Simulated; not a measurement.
**LuF₃**

Method: PBE, scalar-relativistic; no spin polarisation; PAW, 420 eV, 10×10×8 k-mesh, Gaussian smearing of 0.05 eV; PAW files: the program's generated set soft_2.

```xyz
4
Lattice="3.9259 0.0000 0.0000 -1.9630 3.4000 0.0000 0.0000 0.0000 4.3092" Properties=species:S:1:pos:R:3 pbc="T T T"
F     0.0000    2.2666    2.6059
F     1.9630    1.1333    1.7033
F     0.0000    0.0000    0.0000
Lu    0.0000    0.0000    2.1546
```

The chain of runs began from a structure of the Materials Project database, expanded in volume; all values here are this work's own. Such entries can be computed or ordered models and not known phases.

The run above is the reference. The same cell was run again with other input settings; several of them aren't fit for production, so the rows show the settings' effect and aren't properties of the material.

| keys changed | outcome | ΔE (meV/atom) | P (GPa) | gap on the mesh (eV) | cell moment (μB) | largest force component (eV/Å) | SCF iterations | rough core-seconds | new warnings |
| --- | --- | --- | --- | --- | --- | --- | --- | --- | --- |
| none (reference) | converged | 0.0 | 0.0 | 6.77 | – | 0.000 | – | – | – |
| scf.eigensolver.kind: "davidson"; basis.precision: "f64"; basis.ecutwfc: 420 → "36.7 Ry" | converged | -3.6 | 0.0 | 6.77 | – | 0.000 | 8 | 8 | – |
| basis.ecutwfc: 420 → "450 eV" | converged | -3.1 | 0.0 | 6.77 | – | 0.000 | 7 | 5 | – |
| scf.convergence.dr2_threshold: 0.0001; scf.initial_density.chi_scale: 0.1 | converged | 0.0 | 0.0 | 6.77 | – | 0.000 | 10 | 10 | force scf threshold loose; stress scf threshold loose |
| scf.mixing.algorithm: "broyden"; scf.mixing.beta: 0.05; scf.mixing.ndim: 4 | converged | 0.0 | 0.0 | 6.77 | – | 0.000 | 14 | 8 | – |

These changes also left energy (to 0.1 meV/atom), pressure, gap, moment and forces as in the reference: accuracy: "low" | scf.mixing.preconditioner: "none"; scf.occupations.width: 0.05 → null; scf.occupations.method: "gaussian" → "tetrahedron" | scf.initial_density.chi_scale: 0.0.

ΔE is the energy with the smearing extrapolated to zero. It is left out where the change alters the Hamiltonian or the spin treatment. The varied runs start from atomic densities (corrected by the program's trained start where that serves), with the default search for lower states unless a row changes it.

(1) What happens with these changes: scf.convergence.dr2_threshold: 1e-09; kpoints.mp_grid.grid: [10, 10, 8] → [3, 3, 3]?

Answer:

(1) outcome converged, ΔE (meV/atom) 1.3, P (GPa) 0.0, gap on the mesh (eV) 6.74, largest force component (eV/Å) 0.000, SCF iterations 10, rough core-seconds 1.2, new warnings stress scf threshold loose.

Changing scf.initial_density.chi_scale only steers the path to self-consistency, so the energy stays within 0.5 meV/atom.

1 further run (cut off, refused for memory, with changed atoms or starts, or in doubt) is left out.

Of the reference: Kohn–Sham gaps of semilocal functionals lie under measured ones, often by a third or more. No spin–orbit coupling, a notable omission for heavy elements.

Hardware for the timed runs behind this: 2 threads of Intel Xeon Platinum 8488C (Sapphire Rapids). The hosts were shared, and the program was a development build.
